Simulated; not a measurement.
The cell is Na3OBr (Pm-3m) from a database structure; cell and atoms were relaxed with r2SCAN. Space group Pm-3m (No. 221), cubic; a = 4.536 Å in the conventional setting, 18.66 Å³ an atom. Na has 2 O at 2.27 Å and 4 Br at 3.21 Å; Br has 12 Na at 3.21 Å; O has 6 Na at 2.27 Å.

The questions ask for values computed with a PAW code on this geometry. Calculated for a static, non-magnetic cell.

Given (6×6×6 mesh): The LDA gap is direct at Γ: 1.87 eV.

Question: What does PBE0 give for the gap (4×4×4 mesh)?

Answer: PBE0 gives a direct gap of 4.09 eV at Γ. The gap differs by +2.22 eV from LDA's.

Question: What does r2SCAN0 give for the gap (4×4×4 mesh)?

Answer: r2SCAN0 gives a direct gap of 4.47 eV at Γ. The gap differs by +2.60 eV from LDA's.

Question: Roughly how does the cost of the HSE06 run (4×4×4) compare with r2SCAN's (6×6×6)?

Answer: About 6 times as much (80 core-seconds against 12 core-seconds, on 4 threads of Arm Neoverse V1 (shared host)).

Question: What are ε∞ and the Born charges with r2SCAN?

Answer: The clamped-ion dielectric constant comes out as 2.92 in all directions. Born charges, averaged over directions: Na +1.03, Br -1.19, O -1.90 e.

Question: What fraction of exact exchange does the dielectric-dependent hybrid take (1/ε∞ of PBE, averaged over directions)?

Answer: 0.312.

The runs are scalar-relativistic, without spin-orbit coupling.

The meshes of the hybrids are coarse, so their gaps aren't converged to the digits shown.
